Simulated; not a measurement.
Level of theory: DFT PBE, scalar-relativistic, plane waves, PAW. Settings: cutoff 420 eV, Γ-centred meshes spaced at most about 0.3 Å⁻¹, and about 0.25 Å⁻¹ or finer for metals (2π included), Gaussian smearing. No spin polarisation.

All energies are static (0 K, no zero-point motion).

Two forms of SiNi3 were relaxed alike.

A.

```xyz
4
Lattice="0.0000 2.7907 2.7907 2.7907 0.0000 2.7907 2.7907 2.7907 0.0000" Properties=species:S:1:pos:R:3 pbc="T T T"
Si    0.0000    0.0000    0.0000
Ni    2.7907    2.7907    2.7907
Ni    1.3954    1.3954    1.3954
Ni    4.1861    4.1861    4.1861
```

B.

```xyz
4
Lattice="3.5063 0.0000 0.0000 0.0000 3.5063 0.0000 0.0000 0.0000 3.5063" Properties=species:S:1:pos:R:3 pbc="T T T"
Si    0.0000    0.0000    0.0000
Ni    0.0000    1.7532    1.7532
Ni    1.7532    0.0000    1.7532
Ni    1.7532    1.7532    0.0000
```

Task: Which is lower in energy, and by how much?

Result: B is lower, by 87 meV/atom. A has the BiF3 (D0_3) type, space group Fm-3m (No. 225), 10.9 Å³/atom and no gap on its mesh; B has the Cu3Au (L1_2) type, space group Pm-3m (No. 221), 10.8 Å³/atom and no gap. Counting Ni atoms around Si (those within 1.25 times the shortest such distance or 1.15 times the sum of covalent radii; a plus sign parts nearer from farther groups), A has Si 8+6 and B has Si 12. Origin: A, invented; B, reached from a cell as deposited in COD, among other starts. Shaken at random and relaxed again, B came back. Checks on B: no imaginary mode on a 2×2×2 q mesh.

A magnetic state wasn't ruled out in cells without spin, among them Fm-3m, Pm-3m. Cells without such a test can be saddle points.
